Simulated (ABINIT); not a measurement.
ZrO2:

```xyz
3
Lattice="0.0000 2.5451 2.5451 2.5451 0.0000 2.5451 2.5451 2.5451 0.0000" Properties=species:S:1:pos:R:3 pbc="T T T"
Zr    0.0000    0.0000    0.0000
O     3.8176    3.8176    3.8176
O     1.2725    1.2725    1.2725
```

Measurements of this composition are mostly on another form, of space group No. 14.

Program: ABINIT 10.8.3 (patched build). Alike in all runs: no spin polarisation; cell as given; smearing fermi-dirac 0.05 eV.

**Question.** Order these runs on this cell by their pressure, lowest first.
A. level rPW86PBE; potentials or basis JTH PAW PBE v2.0; k mesh 9 × 9 × 9; cutoff (eV) 626; fine-grid cutoff 1224.51 eV
B. level revPBE; potentials or basis JTH PAW PBE v2.0; k mesh 9 × 9 × 9; cutoff (eV) 626; fine-grid cutoff 1224.51 eV
C. level PBEsol; potentials or basis PseudoDojo NC SR PBEsol v0.4 stringent; k mesh 9 × 9 × 9; cutoff (eV) 1252
D. level LDA; potentials or basis JTH PAW LDA v2.0; k mesh 7 × 7 × 7; cutoff (eV) 626; fine-grid cutoff 1224.51 eV
E. level BP86; potentials or basis JTH PAW PBE v2.0; k mesh 9 × 9 × 9; cutoff (eV) 626; fine-grid cutoff 1224.51 eV

**Answer.** D (-10.1 GPa), C (-3.9 GPa), E (3.3 GPa), B (6.4 GPa), A (10.7 GPa).

Caveats: the PAW data sets were made with another functional, which shifts forces and pressure a little (some runs).

Runs at the PBE level aren't shown here.

Wall time of the runs with 3 atoms in the input: LDA single point, 14 s; BP86 band structure, 60 s; revPBE band structure, 63 s; rPW86PBE band structure, 72 s; PBEsol band structure, 4.4 min. They ran on one thread of Arm Neoverse V1. Launch command: `abinit run.abi > log 2>&1`. Each time covers all that its run computed. The hosts were shared with other jobs.
